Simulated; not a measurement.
CrBr2: the effect of functional

Crystal: CrBr2.

```
Br Cr
1.0
     3.71954   -1.81877    0.00000
     3.71954    1.81877    0.00000
    -0.72197    0.00000    6.42255
Br Cr
2 1
Direct
  0.35423 0.35423 0.76677
  0.64577 0.64577 0.23323
  0.00000 0.00000 0.00000
```

The cell is a database's computed one.

The cell isn't the ideal one: volume scaled by 0.98.

Alike in all runs:

| Property | Result |
| --- | --- |
| Program | unnamed code |
| Task | single point |
| Potentials or basis | built-in PAW |
| k mesh | 8 × 8 × 4 |
| Occupations | fermi-dirac, width 0.05 eV |
| Spin | collinear spin, ferromagnetic start |
| Starting moments | [0.0, 0.0, 3.0] μB |

```tsv
functional	cutoff	gap on the mesh (eV)	pressure (GPa)	largest force (eV/Å)
LDA	420 eV (not typed: the program's choice for these potentials)	?	?	?
PBEsol	420 eV (not typed: the program's choice for these potentials)	0.40	-1.7	0.26
r2SCAN	500 eV (not typed: the program's choice for these potentials)	1.07	0.1	0.06
```

What does the run with functional LDA give?

gap on the mesh 0.26 eV; pressure -3.6 GPa; largest force 0.45 eV/Å.

Caveats: the PAW data sets come from PBE, with cores solved anew for the run's functional, which leaves a small shift of forces and pressure; this functional lacks dispersion, which binds the layers, so the pressure and a relaxed spacing across them are unreliable (some runs); the magnetic or orbital state may not be the lowest (some runs).

A k mesh can miss the band edges.

Wall-clock times with 3 atoms in the input: LDA single point, 14 s; PBEsol single point, 16 s; r2SCAN single point, 42 s. They ran on 2 threads of AMD EPYC 7R43 (Zen 3). Launch command: `dft run input.yaml --threads 2 --pin off --max-ram 5632MiB --backend cpu --events-out ev --progress --plain --runs-dir out`. This isn't a like-for-like benchmark. The hosts were shared with other jobs. The program was a development build.
